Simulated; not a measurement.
The calculation used an electronic-structure code, DFT PBE, scalar-relativistic, plane waves, PAW. All cells share a 420 eV cutoff and Γ-centred k meshes spaced at most about 0.3 Å⁻¹ (about 0.25 or finer for metals, 2π included). No spin polarisation in the final relaxations.

Formation energies are uncorrected and refer to the elements' standard structures at the same level. The references include grey tin and black phosphorus.

A relaxed structure of SnP has 21.87 Å³/atom, −0.02 eV/atom against the elements, no gap on its mesh:

```
Sn P
1.0
     0.00000    2.79657    2.79657
     2.79657    0.00000    2.79657
     2.79657    2.79657    0.00000
Sn P
1 1
Cartesian
  2.7966 2.7966 2.7966
  0.0000 0.0000 0.0000
```

Question: Predict cell, energy and gap of GaP with the same space group and Wyckoff sites.

Answer: GaP has a = 5.158 Å: 17.15 Å³/atom, −0.02 eV/atom against the elements, no gap on its mesh. The volume per atom changes by -21.6 % and the formation energy by -0.00 eV/atom (from unrounded values). Covalent radii: Sn 1.39 Å, Ga 1.22 Å; electronegativities 1.96 and 1.81. The cell follows the size of the atom. Ga has 6 P at 2.58 Å; P has 6 Ga at 2.58 Å.

```
Ga P
1.0
     0.00000    2.57906    2.57906
     2.57906    0.00000    2.57906
     2.57906    2.57906    0.00000
Ga P
1 1
Direct
  0.00000 0.00000 0.00000
  0.50000 0.50000 0.50000
```

The two cells were relaxed from separate starts that ended on the same group and sites; neither need be the stable form of its compound. In SnP Fm-3m an odd number of electrons in the primitive cell allows no gap without spin; a larger cell or a magnetic state could open one. A magnetic state wasn't ruled out in cells without spin, among them SnP Fm-3m. The reference form of P is held partly by dispersion forces, which this level lacks. Cells relaxed within their symmetry can be saddle points.

Time and hardware: of two of the runs behind this (PBE cell relaxation; inputs of 2 atoms), the shorter took 27 s of wall time and the longer 35 s, on one thread of AMD EPYC (Zen 3) or Intel Xeon at 2.7 GHz. Launch command: `dft run input.yaml --threads 1 --pin off --max-ram 2560MiB --backend cpu --events-out ev --progress --plain --runs-dir out`. The hosts were shared with other jobs. The program was a development build.
